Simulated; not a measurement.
# Ga2S3: how the settings move a single-point run

Aim: see which settings change the result for Ga2S3, by how much, and at what cost.

Computed with an electronic-structure code (reference: DFT, HSE06, plane waves, PAW, unless a step's input says otherwise).

## Step 1: The starting structure

Symmetry: Imm2, No. 44, orthorhombic system. Conventional cell: a = 3.676 Å, b = 11.129 Å, c = 5.360 Å, α = 90.00°, β = 90.00°, γ = 90.00°. Ga (site symmetry m) is surrounded by 4 S at 2.20 to 2.32 Å. S (site symmetry m) has 3 Ga at 2.32 Å in its first shell of neighbours. S (site symmetry mm2) has 2 Ga at 2.20 Å in its first shell of neighbours.

Structure file:

```
CELL_PARAMETERS angstrom
-1.83787 5.56446 2.67986
1.83787 -5.56446 2.67986
1.83787 5.56446 -2.67986
ATOMIC_POSITIONS crystal
Ga 0.16627 0.00701 0.15926
Ga 0.84775 0.00701 0.84074
S 0.90838 0.24243 0.66595
S 0.57649 0.24243 0.33405
S 0.25111 0.25111 0.00000
```

## Step 2: Baseline

The input, input.yaml:

```yaml
crystal:
  lattice:
    - [-1.8378747297, 5.5644619376, 2.6798643515]
    - [1.8378747297, -5.5644619376, 2.6798643515]
    - [1.8378747297, 5.5644619376, -2.6798643515]
  atoms:
    - { symbol: Ga, position: [0.1662744387, 0.0070104298, 0.1592640089] }
    - { symbol: Ga, position: [0.847746421, 0.0070104298, 0.8407359911] }
    - { symbol: S, position: [0.9083786354, 0.242432194, 0.6659464414] }
    - { symbol: S, position: [0.5764857526, 0.242432194, 0.3340535586] }
    - { symbol: S, position: [0.2511137624, 0.2511137624, 0.0] }
kpoints:
  mp_grid: { grid: [4, 4, 4] }
hamiltonian:
  xc: hse06
scf:
  occupations: { method: fixed }
  n_extra_bands: 5
output:
  forces: true
  stress: true
  eigenvalues: true
  write_density: true
  write_potential: true
  elf: true
  volumetric_format: npy
```

Run with:

```bash
$ dft run input.yaml --threads 4 --pin off --max-ram 4608MiB --backend cpu --events-out ev --progress --plain --runs-dir out
```

## Step 3: Changed: exchange pbe, correlation pbe, coeff 0.35, omega 0.2078

Changes to input.yaml since step 2:

```diff
@@ -14,3 +14,6 @@
 hamiltonian:
-  xc: hse06
+  xc:
+    exchange: pbe
+    correlation: pbe
+    exx: { coeff: 0.35, omega: 0.2078 }
 scf:
@@ -22,5 +25 @@
   eigenvalues: true
-  write_density: true
-  write_potential: true
-  elf: true
-  volumetric_format: npy
```

## Step 4: Variant: ecutwfc 350

Changes to input.yaml since step 2:

```diff
@@ -22,5 +22,3 @@
   eigenvalues: true
-  write_density: true
-  write_potential: true
-  elf: true
-  volumetric_format: npy
+basis:
+  ecutwfc: 350
```

**Question.** What will these runs give? Wanted: for each run, ending; energy change; pressure; gap; force.

**Answer**, as computed:

| run | ending | energy change | pressure (GPa) | gap (eV) | force (eV/Å) | cycles | time |
| --- | --- | --- | --- | --- | --- | --- | --- |
| reference | converged | 0 | 0.5 | 2.59 | 0.03 | 15 | 66 s |
| 1: exchange pbe, correlation pbe, coeff 0.35, omega 0.2078 | converged | not comparable | -0.2 | 3.06 | 0.11 | 17 | 75 s |
| 2: ecutwfc 350 | converged | +3.7 meV/atom | 0.5 | 2.59 | 0.02 | 15 | 47 s |

Times don't compare one to one where runs were asked for different outputs or read a saved state (see the inputs); cycles may leave out searches for a lower state.

Residual by cycle in the longest SCF loop of each run; runs are numbered as in the table. The quantity is the density residual dr2, in eV.

```
cycle  reference    run 1    run 2
    1     0.0632    0.109   0.0639
    2    0.00664   0.0148  0.00647
    3    0.00357  0.00832  0.00329
    4     3.3e-4   7.7e-4   3.1e-4
    5     5.3e-5   2.0e-4   4.5e-5
    6     6.1e-6   9.3e-6   5.6e-6
```

«ecutwfc 350» moves the energy by +3.7 meV/atom. Run 2 ran under the cutoff that the potentials recommend, as the log warns, so basis error is mixed into its values.

Time and hardware: 3 timed runs behind this (inputs of 5 atoms) took 47 to 75 s of wall time each, on 4 threads of Arm Neoverse N1. Among them: HSE06 single point, 66 s. The hosts were shared with other jobs. The program was a development build.
